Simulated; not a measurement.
# TaMo: what changed settings do

Aim: change settings of a sound input for TaMo at random, sound and unsound, see how each run ends, and step back from each failure until it runs.

Computed with an electronic-structure code (DFT PBE, scalar-relativistic, plane waves, PAW for the reference; the trials change it, as their inputs show, unless a step's input says otherwise).

4 further runs of the same task are left out: 2 that didn't finish, 2 set aside as unsound or not needed.

### 1 Starting point

Symmetry: Cmmm, No. 65, orthorhombic system. Conventional cell: a = 3.219 Å, b = 4.659 Å, c = 4.460 Å, α = 90.00°, β = 90.00°, γ = 90.00°. Ta (site symmetry mmm) has 4 Mo at 2.75 Å and 4 Ta at 2.83 Å as nearest neighbours. Mo (site symmetry mmm) is surrounded by 4 Ta at 2.75 Å and 4 Mo at 2.83 Å.

As a file:

```cif
data_structure
_symmetry_space_group_name_H-M 'Cmmm'
_symmetry_Int_Tables_number 65
_cell_length_a 3.2194
_cell_length_b 4.6588
_cell_length_c 4.4600
_cell_angle_alpha 90.000
_cell_angle_beta 90.000
_cell_angle_gamma 90.000
_cell_volume 66.89
loop_
_atom_site_label
_atom_site_type_symbol
_atom_site_symmetry_multiplicity
_atom_site_Wyckoff_symbol
_atom_site_fract_x
_atom_site_fract_y
_atom_site_fract_z
_atom_site_occupancy
Ta1 Ta 2 c 0.50000 0.00000 0.50000 1
Mo1 Mo 2 a 0.00000 0.00000 0.00000 1
```

Source of the structure: the Materials Project (structure only). It is taken as it stands there.

### 2 The reference run

Input file input.yaml:

```yaml
crystal:
  lattice:
    - [1.60970798, -2.3293974034, 0.0]
    - [1.60970798, 2.3293974034, 0.0]
    - [0.0, 0.0, 4.4599889633]
  atoms:
    - { symbol: Ta, position: [0.5, 0.5, 0.5] }
    - { symbol: Mo, position: [0.0, 0.0, 0.0] }
basis:
  ecutwfc: 420
kpoints:
  mp_grid: { grid: [6, 6, 4] }
hamiltonian:
  xc: pbe
scf:
  occupations: { method: gaussian, width: 0.1 }
output:
  forces: true
  stress: true
  eigenvalues: true
```

Run with:

```
$ dft run input.yaml --threads 1 --pin off --max-ram 1331MiB --backend cpu --events-out ev --progress --plain --runs-dir out
```

Standard output, shortened:

```text
Warning: RAYON_NUM_THREADS=1 ignored (pool sized by the plan → 1); use --threads N
[...]
Pseudopotentials: kind: paw
Pseudopotential: Ta, paw, valence charge 13, recommended cutoff 420 eV (normal), Ta.paw
Pseudopotential: Mo, paw, valence charge 14, recommended cutoff 420 eV (normal), Mo.paw
Functional definition: PBE
[...]
Crystal: 2 atoms, lattice volume = 33.447 Å³
Basis set: ecut = 420 eV, 641 PW (Γ), exchange–correlation on 40×40×60 points (8 copies of the dense FFT grid, shifted against one another)
Bands: 18, of which v1, the nominal top of the filled ones, is band 14 counted from 1 (13 counted from 0)
Symmetry: 8 space group operations
Space group: Cmmm (ITA 65), of the structure as read, at distance tolerance 3.2e-5 Å
[...]
SCF converged after 6 iterations
Free energy (F): -14888.457482 eV
[...]
E sigma→0 (E₀):  -14888.452707 eV
Entropy (-TS):   -0.009550 eV (-4.775 meV/atom)
Fermi energy:    19.621716 eV
[...]
--- Forces (eV/Å), atoms counted from 1 ---
  atom   1  Ta     0.00000000     0.00000000     0.00000000
  atom   2  Mo     0.00000000     0.00000000     0.00000000
[...]
--- Stress (GPa, compression-positive) ---
        3.220381       0.000000      -0.000000
        0.000000       2.935885       0.000000
       -0.000000       0.000000       2.990286
  P = ⅓ Tr σ = 3.0489 GPa (30.489 kbar)
--- Band table (eV; the first three rows and the last of 39) ---
  k-point 0: bands = ["-47.4143", "-40.7917", "-15.2903", "-14.5954", "-14.3899", "-13.6339", "-13.5376", "-13.3578", "12.2140", "15.1607", "17.4906", "19.1547", "19.4656", "20.0779", "21.8844", "21.9036", "21.9458", "23.5099"]
[...]
```

Wall time 2.7 s (1 thread of an x86-64 CPU, shared host); peak memory 0.32 GiB.

Read-out: -7444.2264 eV/atom at zero smearing, pressure 3.05 GPa and no gap on the mesh.

Settings here are deliberately varied, not converged. Energies are extrapolated to zero smearing. Many trials also carry a cap on SCF cycles, which stays when other changes are undone.

### 3 Trial 1

input.yaml, as its differences from that of step 2:

```diff
@@ -13,3 +13,3 @@
 hamiltonian:
-  xc: pbe
+  xc: lda
 scf:
```

Run with:

```
$ dft run input.yaml --threads 1 --pin off --max-ram 1331MiB --backend cpu --events-out ev --progress --plain --runs-dir out
```

Standard output, shortened:

```text
[...]
SCF converged after 7 iterations
Free energy (F): -14525.628517 eV
[...]
E sigma→0 (E₀):  -14525.623396 eV
Entropy (-TS):   -0.010243 eV (-5.121 meV/atom)
Fermi energy:    19.315728 eV
[...]
--- Forces (eV/Å), atoms counted from 1 ---
  atom   1  Ta     0.00000000    -0.00000000     0.00000000
  atom   2  Mo     0.00000000    -0.00000000     0.00000000
[...]
--- Stress (GPa, compression-positive) ---
       -9.269751       0.000000      -0.000000
        0.000000      -9.862070      -0.000000
       -0.000000      -0.000000      -9.480011
  P = ⅓ Tr σ = -9.5373 GPa (-95.373 kbar)
--- Band table (eV; the first three rows and the last of 39) ---
  k-point 0: bands = ["-47.7199", "-40.9797", "-15.5525", "-14.8387", "-14.6268", "-13.9151", "-13.8309", "-13.6512", "11.9060", "14.8284", "17.1530", "18.8156", "19.1211", "19.7185", "21.5264", "21.5827", "21.6613", "23.1189"]
[...]
```

Run time: 3 s. Hardware: 1 thread of an x86-64 CPU, shared host; peak memory 0.32 GiB.

The run converges in 7 SCF iterations on 39 irreducible k-points: pressure -9.54 GPa, no gap on the mesh.

### 4 Trial 2

input.yaml, as its differences from that of step 2:

```diff
@@ -9,3 +9,3 @@
 basis:
-  ecutwfc: 420
+  ecutwfc: 110.0
 kpoints:
@@ -15,3 +15,5 @@
 scf:
-  occupations: { method: gaussian, width: 0.1 }
+  occupations: { method: gaussian, width: 0.0051 }
+  n_extra_bands: 0
+  max_iter: 97
 output:
@@ -20 +22,6 @@
   eigenvalues: true
+relax:
+  adjacent_minimum: "off"
+  f_tol: 0.009
+  max_steps: 10
+  cell: { p_target: -3 }
```

Run with:

```
$ dft run input.yaml --threads 1 --pin off --max-ram 1331MiB --backend cpu --events-out ev --progress --plain --runs-dir out
```

Standard output:

```text
Error: inconsistent input (scf.n_extra_bands, scf.occupations.method): n_bands = 14 leaves no empty band above the 14 bands per channel that the deck's 27 electrons occupy, and the occupations search for the Fermi level (a smearing at a finite width, or tetrahedra): a level found among occupied bands alone can fill a metal as an insulator; raise scf.n_extra_bands until at least 15 bands are solved (omitted, it auto-derives to 18) (see scf.n_extra_bands in the input reference)
```

Wall time 0.16 s (1 thread, shared host); peak memory 0.08 GiB.

The program refuses the input.

[end of part 1 of 3]
